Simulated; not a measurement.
Crystal: LuSb.

```
CELL_PARAMETERS angstrom
0.00000 3.03933 3.03933
3.03933 0.00000 3.03933
3.03933 3.03933 0.00000
ATOMIC_POSITIONS crystal
Lu 0.00000 0.00000 0.00000
Sb 0.50000 0.50000 0.50000
```

The cell is a database's computed one.

- Program: an electronic-structure code
- Task: relaxation of cell and atoms
- Functional: revPBE
- Dispersion: D4
- Potentials or basis: built-in PAW
- Cutoff: 420 eV (not typed: the program's choice for these potentials)
- k mesh: 8 × 8 × 8
- Occupations: fermi-dirac, width 0.05 eV
- Spin: no spin polarisation

At the start: volume 28.08 Å³/atom.

**Question.** Where does the relaxation end?

**Answer.** It ends after 4 steps and the volume is 27.50 Å³/atom (-2.0 %); space group Fm-3m (No. 225, to 0.05 Å).

The path:
```tsv
step	energy change (eV)	largest force (eV/Å)	volume (Å³)
1	0.0000	0.0000	56.15
2	-0.0023	0.0000	54.07
3	-0.0053	0.0000	55.00
4	-0.0050	0.0000	55.00
```

Final structure:
```xyz
2
Lattice="0.0000 3.0185 3.0185 3.0185 0.0000 3.0185 3.0185 3.0185 0.0000" Properties=species:S:1:pos:R:3 pbc="T T T"
Lu    0.0000    0.0000    0.0000
Sb    3.0185    3.0185    3.0185
```

Caveat: the plane-wave basis is chosen anew once the cell has moved, so the energies of steps on either side of that aren't comparable; pairwise dispersion overbinds metals, which lowers pressure and volume; the PAW data sets come from PBE, with cores solved anew for the run's functional, which leaves a small shift of forces and pressure.

Run time: the revPBE+D4 cell relaxation behind this (2 atoms in its input) took 4 s on 2 threads of Intel Xeon Platinum 8488C (Sapphire Rapids), with a peak memory of 0.44 GiB. The command was `dft run input.yaml --threads 2 --pin off --max-ram 5632MiB --backend cpu --events-out ev --progress --plain --runs-dir out`. The host was shared, so the time is rough. The program was a development build.
